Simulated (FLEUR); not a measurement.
Fe under changes of volume

One of the cells (11.435 Å³/atom); the others are scaled copies at fixed shape and fractional positions:

```
Fe
1.0
     0.00000    1.94174    1.96511
     1.49844    0.00000    1.96511
     1.49844    1.94174    0.00000
Fe
1
Direct
  0.00000 0.00000 0.00000
```

| Item | Value |
| --- | --- |
| Program | FLEUR MaX-R8.1 (later development tree) |
| Functional | SCAN |
| Potentials or basis | all-electron |
| Basis | FLAPW |
| Kmax | 4.67 1/bohr |
| k mesh | 13 × 13 × 13 |
| Occupations | fermi-dirac, width 0.05 eV |
| Spin | collinear spin, ferromagnetic start |
| Starting moments | [3.0] μB |

```csv
volume (Å³/atom),energy over the lowest point (meV/atom),moment (μB per cell)
10.749,?,?
10.978,21.54,2.50
11.435,0.00,2.62
11.893,2.01,2.66
12.121,10.34,2.67
```

Task: What does the run at 10.749 Å³/atom give?

Result: Energy over the lowest point 36.59 meV/atom; moment 2.35 μB per cell.

Worked out: A Birch-Murnaghan fit of order 2 (a polynomial in V^(-2/3)) to the other rows has its minimum at 11.62 Å³/atom with B0 = V·E''(V) = 192 GPa at fixed shape and positions, which overstates the stiffness. It gives 42.69 meV/atom at 10.749 Å³/atom, against the run's 36.59. A parabola through the other rows of the moment, of slope 0.393 μB per Å³/atom there, extrapolates to 2.42 μB, against the run's 2.35.

Energies are extrapolated to zero smearing.

Caveats: the meta-GGA is that of a development version, with a GGA for the radial functions and cores and without core tails.

Timing: 5 timed runs behind this (SCAN equation of state) took 3 to 3.4 min of wall time each (median 3.3 min), on one thread of Arm Neoverse V2. Launch command: `inpgen -f crystal.txt -profile fastHighL; fleur_MPI`. The hosts were shared with other jobs, which can slow a run.
